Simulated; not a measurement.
Runs of the program on CSO. It takes space group R3m (No. 160, trigonal). Conventional cell: a = 6.588 Å, b = 6.588 Å, c = 6.071 Å, α = 90.00°, β = 90.00°, γ = 120.00°. S (site symmetry 3m) is surrounded by 1 C at 1.56 Å. Around O (site symmetry 3m) lie 1 C at 1.18 Å. C (site symmetry 3m) has 1 O at 1.18 Å as nearest neighbours. The cell comes from a database or a generator and needn't be the stable form of this composition.

```tsv
task	level	potentials or basis	k mesh	cutoff (eV)	smearing	basis error allowed	gap on the mesh (eV)	pressure (GPa)	V0 of scaled cells (Å³/atom)	B0 (GPa)	largest force (eV/Å)
single point	PBEsol	all-electron LAPW, scalar-relativistic	4 × 4 × 4	788	fermi-dirac 0.03 eV	0.002 eV/atom	4.95	-0.7	-	-	0.99
equation of state	PBEsol	all-electron LAPW, scalar-relativistic	7 × 7 × 7	-	fermi-dirac 0.05 eV	0.001 eV/atom	-	-	25.08	65	-
dielectric tensor	PBEsol	all-electron PAW datasets made for the crystal	7 × 7 × 7	940	fixed	-	4.91	-	-	-	-
band structure	PBEsol	all-electron PAW datasets made for the crystal	7 × 7 × 7	940	fermi-dirac 0.05 eV	-	4.91	-0.7	-	-	0.99
density of states	PBEsol	all-electron LAPW, non-relativistic	7 × 7 × 7	858	fermi-dirac 0.1 eV	0.001 eV/atom	4.91	-0.7	-	-	0.98
equation of state	PBEsol	all-electron LAPW, scalar-relativistic	7 × 7 × 7	-	fermi-dirac 0.05 eV	0.002 eV/atom	-	-	25.08	65	-
single point	PBEsol	all-electron LAPW, scalar-relativistic	7 × 7 × 7	858	fermi-dirac 0.05 eV	0.001 eV/atom	4.91	-0.7	-	-	0.99
equation of state	LDA	all-electron LAPW, scalar-relativistic	7 × 7 × 7	-	fermi-dirac 0.05 eV	0.002 eV/atom	-	-	(a)	68	-
```

Alike in all rows: no spin polarisation; cell as given.

Estimate the missing entries.

(a) 24.45.

Caveats: the cell was scaled at fixed shape and fractional positions, which overstates the stiffness of a crystal with free parameters, most of all of layers and chains (some runs); an odd mesh through Γ misses points on the zone boundary, where band edges often lie (some runs).

Not every run made on this cell is shown here.

Cost: 8 timed runs behind this (inputs of 3 atoms) took 39 s to 9.4 min of wall time each (median 4.7 min), on 2 threads of various AMD EPYC and Intel Xeon processors. For example: PBEsol single point (2 runs), 39 to 74 s each; PBEsol band structure, 2.7 min; PBEsol equation of state (2 runs), 8.1 to 8.3 min each; LDA equation of state, 9.4 min. This isn't a like-for-like benchmark. The hosts were shared, so the times are rough. The program was a development build.
